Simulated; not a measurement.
**Ti-49 NMR of the central transition in TiH8N2F6**

Cell: an entry of the Crystallography Open Database (COD) whose atoms were relaxed with PBE, the cell held.

```xyz
17
Lattice="5.9200 0.0000 0.0000 -2.9600 5.1269 0.0000 0.0000 0.0000 4.7020" Properties=species:S:1:pos:R:3 pbc="T T T"
Ti    0.0000    0.0000    0.0000
H     2.9600    1.7090    4.2816
H     0.0000    3.4179    0.4204
H     2.9600    2.6761    2.8979
H     2.1224    1.2254    2.8979
H     3.7976    1.2254    2.8979
H     0.8376    3.9015    1.8041
H     0.0000    2.4508    1.8041
H    -0.8376    3.9015    1.8041
N     2.9600    1.7090    3.2532
N     0.0000    3.4179    1.4488
F     1.3453    0.7767    1.0701
F     4.5747    0.7767    1.0701
F     2.9600    3.5734    1.0701
F     0.0000    1.5534    3.6319
F    -1.6147    4.3502    3.6319
F     1.6147    4.3502    3.6319
```

Atoms are numbered from 1 in the order listed; like atoms form one site, named after its first atom.

Level of theory: DFT, PBE, plane waves and PAW, scalar-relativistic, 420 eV cutoff, Γ-centred 5×5×5 k-points, Fermi–Dirac smearing 0.02 eV.

Ti-49 has I = 7/2 and Q = 247.0 mb (Pyykkö 2018); at 18.8 T its Larmor frequency is ν₀ = 45.2 MHz. Only the quadrupole interaction is simulated: positions count from each site's isotropic chemical shift, and J coupling is left out, as are shift anisotropy and dipolar coupling, which fast spinning averages.

Simulated pattern of one Ti site (fast magic-angle spinning, Gaussian broadening 0.06 kHz):

(offset (kHz), height): (-1.755, 0), (-1.685, 4), (-1.616, 6), (-1.547, 6), (-1.478, 6), (-1.408, 6), (-1.339, 7), (-1.270, 7), (-1.201, 7), (-1.132, 11), (-1.062, 75), (-0.993, 74), (-0.924, 53), (-0.855, 46), (-0.785, 44), (-0.716, 43), (-0.647, 43), (-0.578, 44), (-0.508, 47), (-0.439, 53), (-0.370, 64), (-0.301, 100), (-0.232, 82), (-0.162, 2)

**Question.** Which |C_Q| and η does the pattern imply?

**Answer.** The pattern spans 1.45 kHz before broadening and its centre of gravity is at -0.678 kHz, which fixes P_Q; the places of the horns and steps fix η. That gives P_Q = 3.47 MHz, |C_Q| = 3.47 MHz and η = 0.00. The sign of C_Q can't be read from the pattern.

An axis of threefold or higher order runs through Ti, so V_zz lies along it and η is zero.

The entry's hydrogen positions were far off; the other atoms hardly move on relaxation.

The relaxation (6 steps) took 43 s of wall time (44 s of CPU time) and 0.48 GiB at its peak, on 1 thread of Arm Neoverse V1 (aarch64; 8 cores open to the job, memory cap 3.0 GiB, no GPU), a shared host with a load of 0.7 a core.
